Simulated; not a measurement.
# LiBr: how the settings move a relaxation

How sensitive is a relaxation of LiBr to its settings? A reference run comes first, then two runs with altered input.

Method: reference: DFT, PBE, all-electron LAPW, scalar-relativistic.

**1. The structure to begin with**

The structure is cubic, space group Fm-3m (No. 225). Conventional cell: a = 5.644 Å, b = 5.644 Å, c = 5.644 Å, α = 90.00°, β = 90.00°, γ = 90.00°. Around Li (site symmetry m-3m) lie 6 Br at 2.82 Å. Around Br (site symmetry m-3m) lie 6 Li at 2.82 Å.

Structure file:

```cif
data_structure
_symmetry_space_group_name_H-M 'Fm-3m'
_symmetry_Int_Tables_number 225
_cell_length_a 5.6443
_cell_length_b 5.6443
_cell_length_c 5.6443
_cell_angle_alpha 90.000
_cell_angle_beta 90.000
_cell_angle_gamma 90.000
_cell_volume 179.81
loop_
_atom_site_label
_atom_site_type_symbol
_atom_site_symmetry_multiplicity
_atom_site_Wyckoff_symbol
_atom_site_fract_x
_atom_site_fract_y
_atom_site_fract_z
_atom_site_occupancy
Li1 Li 4 a 0.00000 0.00000 0.00000 1
Br1 Br 4 b 0.50000 0.00000 0.00000 1
```

**2. Baseline**

Contents of input.yaml:

```yaml
crystal:
  lattice:
    - [0.0, 2.8221272026, 2.8221272026]
    - [2.8221272026, 0.0, 2.8221272026]
    - [2.8221272026, 2.8221272026, 0.0]
  atoms:
    - { symbol: Li, position: [0.0, 0.0, 0.0] }
    - { symbol: Br, position: [0.5, 0.5, 0.5] }
kpoints:
  mp_grid: { grid: [8, 8, 8] }
scf:
  occupations: { method: fermi_dirac, width: 0.02 }
hamiltonian:
  xc: pbe
  pseudopotentials: { kind: all_electron, lapw: { basis_error: 0.001 } }
output:
  forces: true
  stress: true
relax:
  f_tol: 0.005
  max_steps: 80
  cell: {}
```

On the command line:

```bash
> dft run input.yaml --threads 1 --pin off --max-ram 2048MiB --backend cpu --events-out ev --progress --plain --runs-dir out
```

From the output:

```text
[...]
Basis set: ecut = 143.20206454105772 eV, 169 PW (Γ), exchange–correlation at level 2
[...]
k-points: 29 of 512
[...]
SCF iter   1: F=—  HF=-71132.945146 eV  |F-HF|=—  |Δ(HF+E_count)|=         —  Δρ=1.25e-2  dr2=1.27e-1  ethr=4.53e-4  ⟨swp⟩=2.5  Hψ=3274  notcnv=0
preconditioner: auto → none  [insulator: Δε(μ)=4.779 eV  Ē_g=12.769 eV  σ=0.020 eV  W_gap=1.00  n_scr=14 (ndim 8)  ℏωp=15.7 eV  f_vac=0.000  D(μ)=0.00/eV (n_scr^D=0)  ε∞_Penn≈2.5]
[...]
SCF iter   2: F=—  HF=-71132.906785 eV  |F-HF|=—  |Δ(HF+E_count)|=   3.84e-2  Δρ=3.91e-3  dr2=1.13e-2  ethr=4.03e-5  ⟨swp⟩=2.0  Hψ=2663  notcnv=0
[...]
relax step   1: F+E_penalty+E_count = -71132.91497983 eV  Δ(F+E_penalty+E_count) = +0.000e0 eV  max|allowed force component| = 6.050e-31 eV/Å  Δτ_max = 0.0000 Å  P = -1.573 GPa  Ω = 44.953 Å³  (6 SCF iters, accepted)
[...]
Basis set: ecut = 149.99048094252325 eV, 169 PW (Γ), exchange–correlation at level 2
[...]
relax step   2: F+E_penalty+E_count = -71132.93123087 eV  Δ(F+E_penalty+E_count) = -1.625e-2 eV  max|allowed force component| = 3.665e-30 eV/Å  Δτ_max = 0.0000 Å  P = -0.055 GPa  Ω = 41.936 Å³  (5 SCF iters, accepted)
[...]
Basis set: ecut = 150.23350097152334 eV, 169 PW (Γ), exchange–correlation at level 2
[...]
relax step   3: F+E_penalty+E_count = -71132.93124626 eV  Δ(F+E_penalty+E_count) = -1.538e-5 eV  max|allowed force component| = 2.599e-31 eV/Å  Δτ_max = 0.0000 Å  P = +0.007 GPa  Ω = 41.834 Å³  (2 SCF iters, accepted)
[...]
SCF iter   1: F=—  HF=-71132.931248 eV  |F-HF|=—  |Δ(HF+E_count)|=         —  Δρ=1.06e-5  dr2=8.86e-8  ethr=3.18e-10  ⟨swp⟩=3.2  Hψ=2587  notcnv=0
[...]
SCF iter   2: F=-71132.931246 eV  HF=-71132.931246 eV  |F-HF|=1.99e-8  |Δ(HF+E_count)|=   1.47e-6  Δρ=5.45e-6  dr2=2.34e-8  ethr=3.17e-10  ⟨swp⟩=3.0  Hψ=1481  notcnv=0
[...]
relax step   4: F+E_penalty+E_count = -71132.93124612 eV  Δ(F+E_penalty+E_count) = +1.403e-7 eV  max|allowed force component| = 1.561e-31 eV/Å  Δτ_max = 0.0000 Å  P = +0.007 GPa  Ω = 41.834 Å³  stress off target by 7.14e-3 GPa  SCF on the basis re-selected at 
[...]
SCF converged after 2 iterations
Free energy (F): -71132.931246 eV
[...]
E sigma→0 (E₀):  -71132.931246 eV
Fermi energy:    5.939826 eV
[...]
  P = ⅓ Tr σ = 0.0071 GPa (0.071 kbar)
--- Relaxed structure (3 steps of the walk, 3 accepted, 1 SCFs on fresh bases) ---
[...]
```

It took 6.4 s on 1 thread, shared host.

**3. Changing settings: xc_grid 1**

input.yaml, as its differences from that of step 2:

```diff
@@ -22 +22,3 @@
   cell: {}
+basis:
+  xc_grid: 1
```

On the command line:

```bash
> dft run input.yaml --threads 1 --pin off --max-ram 2048MiB --backend cpu --events-out ev --progress --plain --runs-dir out
```

Output:

```text
LAPW: plane waves up to 6.131 Å⁻¹, error target 1.0e-3 eV per atom; small_component_spin mean_spin; Li in spheres of 1.172 Å, 3 of its electrons in bands, Dirac shells []; Br in spheres of 1.566 Å, 25 of its electrons in bands, Dirac shells []
Engine: dft
Pseudopotentials: kind: all_electron
Pseudopotential: Li, LAPW, valence charge 3, Koelling and Harmon's equation, gaussian nucleus
Pseudopotential: Br, LAPW, valence charge 25, Koelling and Harmon's equation, gaussian nucleus
Functional definition: PBE
  parameter kappa = 0.804
  parameter beta = 0.06672455060314922
  exchange = pbe_x(kappa = kappa, mu = beta*pi^2/3)
  correlation = pbe_c(beta = beta)
Crystal: 2 atoms, lattice volume = 44.953 Å³
Basis set: ecut = 143.20206454105772 eV, 169 PW (Γ), exchange–correlation at level 1
Bands: 18, of which v1, the nominal top of the filled ones, is band 14 counted from 1 (13 counted from 0)
Symmetry: 48 space group operations
Space group: Fm-3m (ITA 225), of the structure as read, at distance tolerance 3.6e-5 Å
k-points: 29 of 512
Non-local potential: Li, projectors of the file, none
Non-local potential: Br, projectors of the file, none
Initial density: superposition of atomic densities (chi_scale 0.1, normalization cell, long waves kept (reshape's long-wave potential 0.00 eV rms))
Initial wavefunctions: plane waves of lowest kinetic energy (no species holds an atomic orbital)
Functional: x = pbe(κ = 0.804, μ = 0.2195149727645171), c = pbe(β = 0.06672455060314922)
iter 1 solved again at ethr=4.53e-4 eV; its pass at ethr=1.00e-1 eV (dr2=1.27e-1 eV) is discarded
SCF iter   1: F=—  HF=-71132.945146 eV  |F-HF|=—  |Δ(HF+E_count)|=         —  Δρ=1.25e-2  dr2=1.27e-1  ethr=4.53e-4  ⟨swp⟩=2.5  Hψ=3274  notcnv=0
preconditioner: auto → none  [insulator: Δε(μ)=4.779 eV  Ē_g=12.769 eV  σ=0.020 eV  W_gap=1.00  n_scr=14 (ndim 8)  ℏωp=15.7 eV  f_vac=0.000  D(μ)=0.00/eV (n_scr^D=0)  ε∞_Penn≈2.5]
iter 2 solved again at ethr=4.03e-5 eV; its pass at ethr=4.52e-4 eV (dr2=1.13e-2 eV) is discarded
SCF iter   2: F=—  HF=-71132.906785 eV  |F-HF|=—  |Δ(HF+E_count)|=   3.84e-2  Δρ=3.91e-3  dr2=1.13e-2  ethr=4.03e-5  ⟨swp⟩=2.0  Hψ=2663  notcnv=0
SCF iter   3: F=—  HF=-71132.913251 eV  |F-HF|=—  |Δ(HF+E_count)|=         —  Δρ=1.67e-3  dr2=2.07e-3  ethr=4.03e-5  ⟨swp⟩=2.7  Hψ=1611  notcnv=0
the basis was enlarged: its passes take 46.6 KiB over the memory plan, 1 of 1 planned eigensolver slots
SCF iter   4: F=—  HF=-71132.914864 eV  |F-HF|=—  |Δ(HF+E_count)|=   1.61e-3  Δρ=3.07e-4  dr2=5.97e-5  ethr=7.39e-6  ⟨swp⟩=3.0  Hψ=1615  notcnv=0
SCF iter   5: F=—  HF=-71132.914976 eV  |F-HF|=—  |Δ(HF+E_count)|=   1.12e-4  Δρ=4.48e-5  dr2=1.13e-6  ethr=2.13e-7  ⟨swp⟩=3.0  Hψ=1531  notcnv=0
SCF iter   6: F=-71132.914980 eV  HF=-71132.914980 eV  |F-HF|=1.28e-8  |Δ(HF+E_count)|=   3.79e-6  Δρ=2.64e-6  dr2=2.98e-9  ethr=4.03e-9  ⟨swp⟩=3.0  Hψ=1553  notcnv=0
SCF 1 converged in 6 iterations: F = -71132.914980 eV  dr2 = 2.98e-9
relax step   1: F+E_penalty+E_count = -71132.91497969 eV  Δ(F+E_penalty+E_count) = +0.000e0 eV  max|allowed force component| = 4.725e-31 eV/Å  Δτ_max = 0.0000 Å  P = -1.573 GPa  Ω = 44.953 Å³  (6 SCF iters, accepted)
Crystal: 2 atoms, lattice volume = 41.936 Å³
Basis set: ecut = 149.99047772827032 eV, 169 PW (Γ), exchange–correlation at level 1
Initial density: handed on by an earlier stage of this run
Initial wavefunctions: those handed on with the density
iter 1 solved again at ethr=3.27e-6 eV; its pass at ethr=1.00e-1 eV (dr2=9.16e-4 eV) is discarded
SCF iter   1: F=—  HF=-71132.931712 eV  |F-HF|=—  |Δ(HF+E_count)|=         —  Δρ=1.07e-3  dr2=9.11e-4  ethr=3.27e-6  ⟨swp⟩=4.0  Hψ=2675  notcnv=0
preconditioner: auto → none  [insulator: Δε(μ)=4.878 eV  Ē_g=12.866 eV  σ=0.020 eV  W_gap=1.00  n_scr=14 (ndim 8)  ℏωp=16.2 eV  f_vac=0.072  D(μ)=0.00/eV (n_scr^D=0)  ε∞_Penn≈2.6]
iter 2 solved again at ethr=2.62e-7 eV; its pass at ethr=3.25e-6 eV (dr2=7.33e-5 eV) is discarded
SCF iter   2: F=—  HF=-71132.931215 eV  |F-HF|=—  |Δ(HF+E_count)|=   4.97e-4  Δρ=2.99e-4  dr2=7.32e-5  ethr=2.62e-7  ⟨swp⟩=2.0  Hψ=2494  notcnv=0
SCF iter   3: F=—  HF=-71132.931225 eV  |F-HF|=—  |Δ(HF+E_count)|=   9.70e-6  Δρ=1.27e-4  dr2=1.32e-5  ethr=2.62e-7  ⟨swp⟩=2.0  Hψ=1450  notcnv=0
SCF iter   4: F=—  HF=-71132.931230 eV  |F-HF|=—  |Δ(HF+E_count)|=   5.47e-6  Δρ=2.53e-5  dr2=4.86e-7  ethr=4.72e-8  ⟨swp⟩=2.5  Hψ=1465  notcnv=0
SCF iter   5: F=-71132.931231 eV  HF=-71132.931231 eV  |F-HF|=8.27e-9  |Δ(HF+E_count)|=   5.30e-7  Δρ=2.09e-6  dr2=1.64e-9  ethr=1.74e-9  ⟨swp⟩=3.0  Hψ=1509  notcnv=0
SCF 2 converged in 5 iterations: F = -71132.931231 eV  dr2 = 1.64e-9
relax step   2: F+E_penalty+E_count = -71132.93123072 eV  Δ(F+E_penalty+E_count) = -1.625e-2 eV  max|allowed force component| = 1.715e-31 eV/Å  Δτ_max = 0.0000 Å  P = -0.055 GPa  Ω = 41.936 Å³  (5 SCF iters, accepted)
Crystal: 2 atoms, lattice volume = 41.834 Å³
Basis set: ecut = 150.23349901601688 eV, 169 PW (Γ), exchange–correlation at level 1
iter 1 solved again at ethr=3.59e-9 eV; its pass at ethr=1.00e-1 eV (dr2=1.00e-6 eV) is discarded
SCF iter   1: F=—  HF=-71132.931248 eV  |F-HF|=—  |Δ(HF+E_count)|=         —  Δρ=3.54e-5  dr2=9.91e-7  ethr=3.59e-9  ⟨swp⟩=5.0  Hψ=2684  notcnv=0
preconditioner: auto → none  [insulator: Δε(μ)=4.914 eV  Ē_g=12.902 eV  σ=0.020 eV  W_gap=1.00  n_scr=14 (ndim 8)  ℏωp=16.2 eV  f_vac=0.072  D(μ)=0.00/eV (n_scr^D=0)  ε∞_Penn≈2.6]
iter 2 solved again at ethr=3.18e-10 eV; its pass at ethr=3.54e-9 eV (dr2=8.91e-8 eV) is discarded
SCF iter   2: F=-71132.931246 eV  HF=-71132.931246 eV  |F-HF|=3.21e-8  |Δ(HF+E_count)|=   2.11e-6  Δρ=1.06e-5  dr2=8.91e-8  ethr=3.18e-10  ⟨swp⟩=2.0  Hψ=2494  notcnv=0
SCF 3 converged in 2 iterations: F = -71132.931246 eV  dr2 = 8.91e-8
relax step   3: F+E_penalty+E_count = -71132.93124611 eV  Δ(F+E_penalty+E_count) = -1.538e-5 eV  max|allowed force component| = 3.040e-31 eV/Å  Δτ_max = 0.0000 Å  P = +0.007 GPa  Ω = 41.834 Å³  (2 SCF iters, accepted)
iter 1 solved again at ethr=3.18e-10 eV; its pass at ethr=1.00e-1 eV (dr2=8.89e-8 eV) is discarded
SCF iter   1: F=—  HF=-71132.931248 eV  |F-HF|=—  |Δ(HF+E_count)|=         —  Δρ=1.06e-5  dr2=8.86e-8  ethr=3.18e-10  ⟨swp⟩=3.2  Hψ=2587  notcnv=0
preconditioner: auto → none  [insulator: Δε(μ)=4.915 eV  Ē_g=12.903 eV  σ=0.020 eV  W_gap=1.00  n_scr=14 (ndim 8)  ℏωp=16.2 eV  f_vac=0.072  D(μ)=0.00/eV (n_scr^D=0)  ε∞_Penn≈2.6]
SCF iter   2: F=-71132.931246 eV  HF=-71132.931246 eV  |F-HF|=1.99e-8  |Δ(HF+E_count)|=   1.63e-6  Δρ=5.45e-6  dr2=2.34e-8  ethr=3.17e-10  ⟨swp⟩=3.0  Hψ=1479  notcnv=0
SCF 4 converged in 2 iterations: F = -71132.931246 eV  dr2 = 2.34e-8
relax step   4: F+E_penalty+E_count = -71132.93124596 eV  Δ(F+E_penalty+E_count) = +1.403e-7 eV  max|allowed force component| = 3.780e-31 eV/Å  Δτ_max = 0.0000 Å  P = +0.007 GPa  Ω = 41.834 Å³  stress off target by 7.14e-3 GPa  SCF on the basis re-selected at this cell (its energy is not comparable with the rows above)  (2 SCF iters)
basis re-selected at this cell: Δ(F+E_penalty+E_count) = +1.403e-7 eV, ΔP = -0.000 GPa vs the last step (what re-selecting the basis moved, after the strain that the cell walked since its last selection, with what the two solves' SCF thresholds leave and, on support functions, any second-order correction that the steps lacked; it is no measure of the basis error at this ecutwfc). This SCF's stress stands 7.14e-3 GPa from its target on what of the cell is left free (relax.cell.stress_tol is 5.00e-2 GPa) and its largest allowed force component is 3.78e-31 eV/Å (relax.f_tol is 5.00e-3 eV/Å): within both
SCF converged after 2 iterations
Free energy (F): -71132.931246 eV
Harris-Foulkes:  -71132.931246 eV  (|F-HF|=1.99e-8)
Internal energy: -71132.931246 eV  (E = F + TS)
E sigma→0 (E₀):  -71132.931246 eV
Fermi energy:    5.939826 eV
--- Per-component energies (eV) ---
  E_band       = -2066.751534
  E_kinetic    = 72913.222192
  E_xc         = -2563.383527
  E_electrostatic = -141482.769911  (all electrons and nuclei)
  E_smearing   = -0.000000  (= −TS)
  E_closure    = 0.000000  (closes the sum)
  E_atoms      = -71126.312548  (free atoms, spherical and without spin; not in F)
  Σ components = -71132.931246   (vs F -71132.931246, Δ=0.00e0)
  Basis errors (estimates in eV, not in F): energy 4.4e-4 per atom: plane waves 3.9e-4 (2.1e-4 summed), levels above the bands 6.2e-149, relativity 1.6e-8, radial functions 4.8e-5, core shells 3.4e-15; eigenvalues (radial functions only) 5.9e-6; not estimated: angular momenta, meshes, grids; target (lapw.basis_error) 1.0e-3; muffin-tin radii Li 1.144 Å, Br 1.529 Å
--- Forces (eV/Å), atoms counted from 1 ---
  atom   1  Li    -0.00000000     0.00000000     0.00000000
  atom   2  Br     0.00000000    -0.00000000     0.00000000
  max |Σ_I F_I| component: 7.56e-31 eV/Å
--- Stress (GPa, compression-positive) ---
        0.007137      -0.000000      -0.000000
       -0.000000       0.007137      -0.000000
       -0.000000      -0.000000       0.007137
  P = ⅓ Tr σ = 0.0071 GPa (0.071 kbar)
--- Relaxed structure (3 steps of the walk, 3 accepted, 1 SCFs on fresh bases) ---
  F+E_penalty+E_count = -71132.93124596 eV   max|allowed force component| = 3.780e-31 eV/Å   (the final SCF, on the basis selected at the relaxed cell)
  cell:  # Å, volume = 41.8344 Å³
    - [1.019074406579118e-33, 2.755293282657217, 2.755293282657217]
    - [2.755293282657217, 7.006136545231436e-34, 2.755293282657217]
    - [2.755293282657217, 2.755293282657217, 1.1464587074015073e-34]
  atoms:
    - { symbol: Li, position: [3.554370305412963e-36, -2.4880592137901735e-36, -8.175051702450007e-36] }
    - { symbol: Br, position: [0.5, 0.5, 0.5] }
```

Run time: 6.4 s. Hardware: 1 thread, shared host.

Changing the numerical grids hardly moves the energy: 0.0 meV/atom.

[end of part 1 of 2]
